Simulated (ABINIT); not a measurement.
# Nb4N3 (I4/mmm) in ABINIT: reference runs

How does Nb4N3 come out in PBE? The cell is run as given.

Everything below comes from runs of ABINIT 10.8.3 (patched build). Logs are shortened: lines on timing, memory, paths and dates and some standing lists are left out, and cuts for length are marked. The log counts tension as positive stress, the text compression.

**1. Starting point**

It takes space group I4/mmm (No. 139, tetragonal). Conventional cell: a = 4.429 Å, b = 4.429 Å, c = 8.712 Å, α = 90.00°, β = 90.00°, γ = 90.00°. Around Nb (site symmetry mmm) lie 4 N at 2.18 to 2.21 Å. Nb (site symmetry 4mm) is surrounded by 5 N at 2.21 Å. N (site symmetry 4/mmm) is surrounded by 6 Nb at 2.21 Å. N (site symmetry -4m2) is surrounded by 6 Nb at 2.18 to 2.21 Å.

The cell comes from a database or a generator and needn't be the stable form of this composition.

**2. Single point, PBE**

The input, run.abi:

```
# Pseudopotentials
pp_dirpath "./"
pseudos "Nb.GGA_PBE-JTH.xml, N.GGA_PBE-JTH.xml"

# Structure
structure "poscar:POSCAR"
natom 7

# Plane-wave basis
ecut 26.0
pawecutdg 48.0

# k points
kptopt 1
ngkpt 9 9 9
nshiftk 1
shiftk 0.0 0.0 0.0

# Exchange and correlation
ixc 11

# Bands and occupations
nband 41
occopt 3
tsmear 0.05 eV

# SCF cycle
nstep 100
tolvrs 1.0e-9

# Output
iomode 3
prtwf 0
prtden 0
prteig 0
prtebands 0
enunit 2
```

The input, POSCAR:

```
Nb4N3
1.0
   -2.2146050000      2.2146050000      4.3559040000
    2.2146050000     -2.2146050000      4.3559040000
    2.2146050000      2.2146050000     -4.3559040000
Nb N
4 3
Direct
    0.5000000000      0.0000000000      0.5000000000  Nb
    0.2538780000      0.2538780000      0.0000000000  Nb
    0.7461220000      0.7461220000      0.0000000000  Nb
    0.0000000000      0.5000000000      0.5000000000  Nb
    0.0000000000      0.0000000000      0.0000000000  N
    0.7500000000      0.2500000000      0.5000000000  N
    0.2500000000      0.7500000000      0.5000000000  N
```

Potentials or basis: JTH PAW PBE v2.0.

Run with:

```
> abinit run.abi > log 2>&1
```

run.abo:

```text
.Version 10.8.3 of ABINIT
 Symmetries : space group I4/m m m (#139); Bravais tI (body-center tetrag.)
================================================================================
 Values of the parameters that define the memory need of the present run
     intxc =       0    ionmov =       0      iscf =      17    lmnmax =      18
     lnmax =       6     mgfft =      48  mpssoang =       3    mqgrid =    3001
     natom =       7  nloc_mem =       2    nspden =       1   nspinor =       1
    nsppol =       1      nsym =      16    n1xccc =       1    ntypat =       2
    occopt =       3   xclevel =       2
       mpw =        3687          nfft =      110592          nkpt =          75
 PAW method is used; the additional fine FFT grid is defined by:
   mgfftf=        64    nfftf =    262144
================================================================================
================================================================================

--------------------------------------------------------------------------------
------------- Echo of variables that govern the present computation ------------
--------------------------------------------------------------------------------
 -outvars: echo values of preprocessed input variables --------
            acell      1.0000000000E+00  1.0000000000E+00  1.0000000000E+00 Bohr
              amu      9.29063800E+01  1.40067400E+01
             ecut      2.60000000E+01 Hartree
           enunit           2
                       outvar_i_n : Printing only first  50 k-points.
              ixc          11
                       outvar_i_n : Printing only first  50 k-points.
         kptrlatt        9    0    0      0    9    0      0    0    9
          kptrlen      7.53299447E+01
            natom           7
            nband          41
            ngfft          48      48      48
          ngfftdg          64      64      64
             nkpt          75
            nstep         100
             nsym          16
           ntypat           2
                       prtocc : prtvol=0, do not print more k-points.
           occopt           3
        pawecutdg      4.80000000E+01 Hartree
         pawxcdev           0
           prtden           0
        prtebands           0
           prteig           0
            prtwf           0
            rprim     -4.1849969271E+00  4.1849969271E+00  8.2314655907E+00
                       4.1849969271E+00 -4.1849969271E+00  8.2314655907E+00
                       4.1849969271E+00  4.1849969271E+00 -8.2314655907E+00
          spgroup         139
           tolvrs      1.00000000E-09
           tsmear      1.83746611E-03 Hartree
            typat      1  1  1  1  2  2  2
           useylm           1
                       outvars : Printing only first  50 k-points.
[... 230 lines left out ...]
 Fermi (or HOMO) energy (eV) =  15.07054   Average Vxc (eV)= -12.88092
 Eigenvalues (   eV  ) for nkpt=  75  k points:
 kpt#   1, nband= 41, wtk=  0.00137, kpt=  0.0000  0.0000  0.0000 (reduced coord)
 -40.86199  -40.76641  -40.32900  -40.26746  -17.22532  -17.22532  -17.15072  -16.87118
 -16.87118  -16.76280  -16.65893  -16.65893  -16.59900  -16.30783  -16.02766  -16.02766
  -1.84504   -1.06330   -0.69725    8.89373    9.42181    9.52808    9.52808   10.30762
  10.30762   10.85338   11.11482   11.26684   11.78066   11.78066   13.86667   13.86667
  14.09322   14.62951   14.62951   15.58901   15.88118   15.94671   15.94671   17.58349
  18.00652
 prteigrs : prtvol=0 or 1, do not print more k-points.

--- !EnergyTerms
iteration_state     : {dtset: 1, }
comment             : Components of total free energy in Hartree
kinetic             :  7.03350753893291E+01
hartree             :  3.79308123516938E+01
xc                  : -3.46179744167075E+01
Ewald energy        : -2.30049035719987E+02
psp_core            :  8.35577446653049E+00
local_psp           : -1.73863948906694E+02
PAW spherical_terms :  6.14374169246209E+01
internal            : -2.60471879911214E+02
'-kT*entropy'       : -8.00683177650969E-04
total_energy        : -2.60472680594392E+02
total_energy_eV     : -7.08782271818004E+03
...

--- !EnergyTermsDC
iteration_state     : {dtset: 1, }
comment             : '"Double-counting" decomposition of free energy'
band_energy         : -1.52726615414860E+01
Ewald energy        : -2.30049035719987E+02
psp_core            :  8.35577446653049E+00
xc_dc               : -3.17293547284817E+01
PAW spherical_terms :  8.22339665822629E+00
internal            : -2.60471880865198E+02
'-kT*entropy'       : -8.00683177650969E-04
total_energy_dc     : -2.60472681548375E+02
total_energy_dc_eV  : -7.08782274413925E+03
...

--- !EnergyTermsWithPAWCore
iteration_state     : {dtset: 1, }
comment             : 'Components of total free energy, including PAW core contributions'
Total energy        : -1.54444841271956E+04
Total energy DC     : -1.54444841281496E+04
Total energy (eV)   : -4.20265822955041E+05
Total energy DC (eV): -4.20265822981001E+05
...

 Cartesian components of stress tensor (hartree/bohr^3)
  sigma(1 1)=  1.82827538E-04  sigma(3 2)=  0.00000000E+00
  sigma(2 2)=  1.82827538E-04  sigma(3 1)=  0.00000000E+00
  sigma(3 3)=  1.93588553E-04  sigma(2 1)=  0.00000000E+00

-Cartesian components of stress tensor (GPa)         [Pressure= -5.4845E+00 GPa]
- sigma(1 1)=  5.37897189E+00  sigma(3 2)=  0.00000000E+00
- sigma(2 2)=  5.37897189E+00  sigma(3 1)=  0.00000000E+00
- sigma(3 3)=  5.69557186E+00  sigma(2 1)=  0.00000000E+00

== END DATASET(S) ==============================================================
================================================================================

 -outvars: echo values of variables after computation  --------
            acell      1.0000000000E+00  1.0000000000E+00  1.0000000000E+00 Bohr
           etotal     -2.6047268155E+02
            fcart     -1.5488602464E-20  4.3085112652E-31  2.7381373047E-31
                       8.3887162068E-20 -9.0444527158E-21 -5.9959514198E-04
                      -6.4441497477E-21  9.0444527167E-21  5.9959514198E-04
                      -1.5488602464E-20  4.3085112652E-31  2.7381373047E-31
                      -1.5488602464E-20  4.3085112652E-31  2.7381373047E-31
                      -1.5488602464E-20 -3.2313834489E-31 -1.0952549219E-31
                      -1.5488602465E-20 -1.8311172877E-30 -1.2595431602E-30
            rprim     -4.1849969271E+00  4.1849969271E+00  8.2314655907E+00
                       4.1849969271E+00 -4.1849969271E+00  8.2314655907E+00
                       4.1849969271E+00  4.1849969271E+00 -8.2314655907E+00
           strten      1.8282753838E-04  1.8282753838E-04  1.9358855272E-04
                       0.0000000000E+00  0.0000000000E+00  0.0000000000E+00
           xangst      0.0000000000E+00  2.2146050000E+00  0.0000000000E+00
                      -1.1572542548E-17  5.8732510907E-18  2.2117363914E+00
                      -3.5758908878E-16  3.4083944233E-16  6.5000716086E+00
                       2.2146050000E+00  0.0000000000E+00  0.0000000000E+00
                       0.0000000000E+00  0.0000000000E+00  0.0000000000E+00
                       0.0000000000E+00  2.2146050000E+00  2.1779520000E+00
                       2.2146050000E+00  2.3500188930E-16  2.1779520000E+00
             xred      5.0000000000E-01  3.8020968881E-18  5.0000000000E-01
                       2.5387800000E-01  2.5387800000E-01 -1.2867512395E-18
                       7.4612200000E-01  7.4612200000E-01 -3.7816329429E-18
                       3.8020968881E-18  5.0000000000E-01  5.0000000000E-01
                       0.0000000000E+00  0.0000000000E+00  0.0000000000E+00
                       7.5000000000E-01  2.5000000000E-01  5.0000000000E-01
                       2.5000000000E-01  7.5000000000E-01  5.0000000000E-01
 Calculation completed.
```

Run time: 14 min. Hardware: 1 thread of Intel Xeon Platinum 8488C (Sapphire Rapids), shared host; peak memory 0.46 GiB.

Results:

- Free energy: -7087.8227 eV
- Pressure: -5.5 GPa
- Largest force: 0.031 eV/Å
- Band gap on the k mesh: none (metal or under the smearing width)
- Valence electrons inside the program's atomic spheres: Nb 10.14, 10.13; N 2.56, 2.57

Forces in eV/Å, atoms in the order of the input:
```
Nb   0.000  0.000  0.000
Nb   0.000  0.000 -0.031
Nb   0.000  0.000  0.031
Nb   0.000  0.000  0.000
N    0.000  0.000  0.000
N    0.000  0.000  0.000
N    0.000  0.000  0.000
```

Levels at points of the mesh, in eV from the Fermi level:
```
           k point  band 31  band 32  band 33  band 34  band 35  band 36
(0.00, 0.00, 0.00)    -1.20    -1.20    -0.98    -0.44    -0.44     0.52
```
